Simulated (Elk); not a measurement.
The system is PbS (Galena).

```
Pb S
1.0
     0.00000    2.96575    2.96575
     2.96575    0.00000    2.96575
     2.96575    2.96575    0.00000
Pb S
1 1
Direct
  0.00000 0.00000 0.00000
  0.50000 0.50000 0.50000
```

Program: Elk 11.2.3 (patched build). Alike in all runs: task band structure; potentials or basis APW+lo; cell as given; k mesh 8 × 8 × 8; smearing fermi-dirac 0.05 eV; rgkmax 8. Hardware: 4 threads of Arm Neoverse V2, with other jobs on the host.

Task: Order these runs on this cell by their wall time, lowest first.
A. level LDA; spin off; tasks [0, 21]; nempty 8; maxscl 120; epspot 1e-06
B. level TB-mBJ; spin SOC, no magnetisation; tasks [0, 21]; nempty 12; maxscl 80; metagga yes
C. level TB-mBJ; spin off; tasks [0, 21]; nempty 8; maxscl 80; metagga yes
D. level LDA; spin SOC, no magnetisation; tasks [0, 21, 33, 43, 53]; nempty 12; maxscl 120; epspot 1e-06

Result: A (11 s), D (61 s), C (140 s), B (510 s).

Caveats: this is a model potential without an energy functional, so only levels have meaning (some runs).

Not every run made on this cell is shown here.
